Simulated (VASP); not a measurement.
# RbBe2BO3F2 under changes of volume

One of the cells (12.776 Å³/atom); the others are scaled copies at fixed shape and fractional positions:

```
Rb F O B Be
1.0
     2.23405    1.28983    6.65042
    -2.23405    1.28983    6.65042
     0.00000   -2.57966    6.65042
Rb F O B Be
1 2 3 1 2
Direct
  0.00000 0.00000 0.00000
  0.72767 0.72767 0.72767
  0.27233 0.27233 0.27233
  0.50000 0.80805 0.19195
  0.80805 0.19195 0.50000
  0.19195 0.50000 0.80805
  0.50000 0.50000 0.50000
  0.80487 0.80487 0.80487
  0.19513 0.19513 0.19513
```

```yaml
Program: VASP 6.6.1
Functional: PBE
Potentials_or_basis: VASP PAW PBE potentials, release 64 (Rb_sv, F, O, B, Be)
Cutoff: 520 eV
k_mesh: 7 × 7 × 7
Occupations: fermi-dirac, width 0.05 eV
Spin: no spin polarisation
```

```csv
volume (Å³/atom),energy over the lowest point (meV/atom),pressure (GPa),gap on the mesh (eV),largest force (eV/Å)
11.774,39.57,11.4,6.40,1.259
12.024,23.71,8.5,6.33,0.963
12.275,12.19,5.8,6.26,0.686
12.776,?,?,?,?
13.026,0.00,-0.8,6.05,0.154
13.277,2.31,-2.6,5.98,0.315
```

What does the run at 12.776 Å³/atom give?

Energy over the lowest point 0.68 meV/atom; pressure 1.2 GPa; gap on the mesh 6.12 eV; largest force 0.182 eV/Å.

Worked out: A Birch-Murnaghan fit of order 3 (a polynomial in V^(-2/3)) to the other rows has its minimum at 12.95 Å³/atom with B0 = V·E''(V) = 101 GPa and B' = 3.9 at fixed shape and positions, which overstates the stiffness. It gives 0.68 meV/atom at 12.776 Å³/atom, against the run's 0.68, and -dE/dV = 1.4 GPa, against 1.2. A straight line through the other rows of the gap, of slope -3.5 eV per unit of ln V, gives 6.12 eV, against the run's 6.12.

Energies are extrapolated to zero smearing.

Caveats: an odd mesh through Γ misses points on the zone boundary, where band edges often lie; forces of over 1 eV/Å show positions far from the minimum, so gaps and moduli don't describe the material at rest (some runs). Spin-orbit coupling on Rb is left out.

Cost: 6 timed runs behind this (PBE equation of state; inputs of 9 atoms) needed 3.6 to 4.7 min of wall time each (median 4 min), on one MPI rank of Intel Xeon 6975P-C (Granite Rapids). Launch command: `mpirun -np 1 vasp_std > vasp.out`. The hosts were shared with other jobs.
